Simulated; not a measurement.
# How far is PAW off for CdBr₂?

```
Cd Br
1.0
     1.97500    1.14027    6.22333
    -1.97500    1.14027    6.22333
     0.00000   -2.28053    6.22333
Cd Br
1 2
Cartesian
  0.0000 0.0000 0.0000
  0.0000 0.0000 4.6675
  0.0000 0.0000 14.0025
```

Atom numbers follow the list: Cd1, Br2, Br3.

The cell is COD entry 9009124, as deposited and not checked against the literature; nothing was relaxed. Its inner coordinates are ideal values, not refined ones.

All numbers are computed: DFT, PBE, PAW with the program's default frozen-core files, scalar-relativistic; DFT, PBE, all-electron LAPW, scalar-relativistic.

For PAW: a Γ-centred 10×10×10 k mesh, Fermi–Dirac smearing of 0.02 eV, cutoff 420 eV, no spin polarisation. LAPW targets a basis error of 1 meV/atom. The runs share mesh, smearing and spin set-up. Plane-wave (PAW) pressures include the program's estimate of the Pulay term.

Stress and pressure are positive in compression.

| quantity | PAW | LAPW |
| --- | --- | --- |
| pressure (GPa) | 3.41 | 3.41 |
| stress xx (GPa) | 3.48 | 3.48 |
| stress zz (GPa) | 3.27 | 3.27 |
| force on Br2, z (eV/Å) | -0.228 | -0.228 |
| band gap (eV) | 2.883 | 2.887 |

Time and hardware: of two timed runs behind this (inputs of 3 atoms), the shorter needed 11 s of wall time and the longer 63 s, on one thread of Intel Xeon at 2.7 GHz. Launch command: `dft run input.yaml --threads 1 --pin off --max-ram 4096MiB --backend cpu --events-out ev --progress --plain --runs-dir out`. The hosts were shared with other jobs. The program was a development build.
